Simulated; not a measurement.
Run this with the program through its Python package and show what comes out.

Script `dfpt_tlcl.py`:
```python
"""DFPT phonons of TlCl."""

from pathlib import Path
import logging
import sys

import dft
import numpy as np

logging.basicConfig(stream=sys.stdout, format="%(levelname)s:%(name)s:%(message)s")
log = logging.getLogger("run")
log.setLevel(logging.INFO)


def main() -> None:
    lattice = dft.Lattice.of(
        (0.0, 3.219551, 3.219551),
        (3.219551, 0.0, 3.219551),
        (3.219551, 3.219551, 0.0),
    )
    sites = [
        ("Tl", (0.0, 0.0, 0.0)),
        ("Cl", (0.5, 0.5, 0.5)),
    ]
    system = dft.Crystal(lattice=lattice)
    for symbol, position in sites:
        system = system.atom(symbol, position)

    model = (
        system.calculation()
        .functional("lda")
        .basis(470)  # plane waves up to this kinetic energy
        .occupations(dft.OccupationsMethod.FIXED)  # whole-number filling, right only where there is a gap
        .kpoints(6, 6, 6)  # sampling of the Brillouin zone
        .phonons("dfpt", points=[(0, 0, 0), (0.5, 0.5, 0)])
    )
    out = model.run(runs_dir="runs")
    ph = out.phonons

    for q in ph.qpoints:
        print("q =", np.round(q.q_frac, 3), "1/cm:", " ".join(f"{w:.1f}" for w in q.omega_inv_cm))


if __name__ == "__main__":
    main()
```

Running `python dfpt_tlcl.py` prints:
```text
q = [0. 0. 0.] 1/cm: 0.0 0.0 0.0 48.6 48.6 48.6
q = [0.5 0.5 0. ] 1/cm: -19.0 26.6 26.6 35.8 35.8 43.2
```

What to keep in mind:
- The cell isn't relaxed first, so the values belong to this volume.
- A negative frequency stands for an imaginary mode.
- Spin-orbit coupling, which matters for elements this heavy, is left out.
- No non-analytic term is added, so at the zone centre the longitudinal optical modes of a polar crystal aren't split off.
- This cell is a computed structure, which may not be the phase found in nature.
- The structure is taken as given; imaginary modes can come from an unrelaxed or unstable start.
- Timing: 9.2 s on 1 thread of AMD EPYC 9R45 96-Core Processor (Zen 5) (shared host), peak memory 0.55 GiB.
